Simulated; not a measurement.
How much do the gradients of CrPb2O5 depend on the method?

Cell: a structure deposited in the COD, ions relaxed with PBE at fixed cell.

```cif
data_structure
_symmetry_space_group_name_H-M 'P 1'
_symmetry_Int_Tables_number 1
_cell_length_a 7.5537
_cell_length_b 7.5537
_cell_length_c 7.1370
_cell_angle_alpha 113.259
_cell_angle_beta 113.259
_cell_angle_gamma 44.128
_cell_volume 256.51
loop_
_atom_site_label
_atom_site_type_symbol
_atom_site_fract_x
_atom_site_fract_y
_atom_site_fract_z
_atom_site_occupancy
Cr1 Cr 0.17012 0.17012 0.16121 1
Cr2 Cr 0.82988 0.82988 0.83879 1
Pb3 Pb 0.48136 0.48136 0.23138 1
Pb4 Pb 0.51864 0.51864 0.76862 1
Pb5 Pb 0.85547 0.85547 0.38535 1
Pb6 Pb 0.14453 0.14453 0.61465 1
O7 O 0.09193 0.09193 0.90893 1
O8 O 0.90807 0.90807 0.09107 1
O9 O 0.29491 0.29491 0.19651 1
O10 O 0.70509 0.70509 0.80349 1
O11 O 0.91319 0.38441 0.27438 1
O12 O 0.61559 0.08681 0.72562 1
O13 O 0.08681 0.61559 0.72562 1
O14 O 0.38441 0.91319 0.27438 1
O15 O 0.25261 0.74739 0.50000 1
O16 O 0.74739 0.25261 0.50000 1
```

Atoms are numbered from 1 in the order listed; like atoms form one site, named after its first atom.

First run. All values are calculated (DFT, PBE, plane waves and PAW, scalar-relativistic, 420 eV cutoff, Γ-centred 4×4×3 k-points, Fermi–Dirac smearing 0.02 eV), not measured.

| site | atom | V_zz (10²¹ V/m²) | η |
| --- | --- | --- | --- |
| Cr | 1 | -1.13 | 0.17 |
| Pb3 | 3 | -45.2 | 0.75 |
| Pb5 | 5 | -39.0 | 0.72 |
| O7 | 7 | 2.72 | 0.08 |
| O9 | 9 | 3.77 | 0.23 |
| O11 | 11 | 2.63 | 0.33 |
| O15 | 15 | 0.97 | 0.84 |

Second run. The same atoms and settings, except that the functional is r2SCAN and the cutoff is 500 eV.

Question: What does the second run give?

Answer: 

```json
{"site": "Cr", "atom": "1", "V_zz": "-1.08", "η": "0.25", "change of V_zz": "+0.05"}
{"site": "Pb3", "atom": "3", "V_zz": "-46.4", "η": "0.72", "change of V_zz": "-1.14"}
{"site": "Pb5", "atom": "5", "V_zz": "-39.9", "η": "0.70", "change of V_zz": "-0.87"}
{"site": "O7", "atom": "7", "V_zz": "3.15", "η": "0.04", "change of V_zz": "+0.43"}
{"site": "O9", "atom": "9", "V_zz": "4.07", "η": "0.19", "change of V_zz": "+0.30"}
{"site": "O11", "atom": "11", "V_zz": "3.07", "η": "0.27", "change of V_zz": "+0.44"}
{"site": "O15", "atom": "15", "V_zz": "0.98", "η": "0.99", "change of V_zz": "+0.01"}
```

The largest change of V_zz is on Pb3, from -45.2 to -46.4. In per cent, |V_zz| changes by -4 on Cr, +2 to +3 on Pb, +1 to +17 on O (all sites that start above 0.5). Where |V_zz| stays above 0.1, η moves most on O15, from 0.84 to 0.99.

Spin–orbit coupling is left out, which by the program's warning shifts gradients at and beside heavy atoms such as Pb by some per cent, and by up to a factor of two.
For the second run: The largest force is 0.6 eV/Å, so the atoms aren't at the calculated equilibrium and relaxing them would move these values.

Time and hardware: of two timed runs behind this (inputs of 16 atoms), the shorter needed 86 s of wall time and the longer 3.6 min, on one thread of Arm Neoverse V1. Launch command: `dft run input.yaml --threads 1 --pin off --max-ram 3072MiB --backend cpu --events-out ev --progress --plain --runs-dir out`. The hosts were shared with other jobs. The program was a development build.
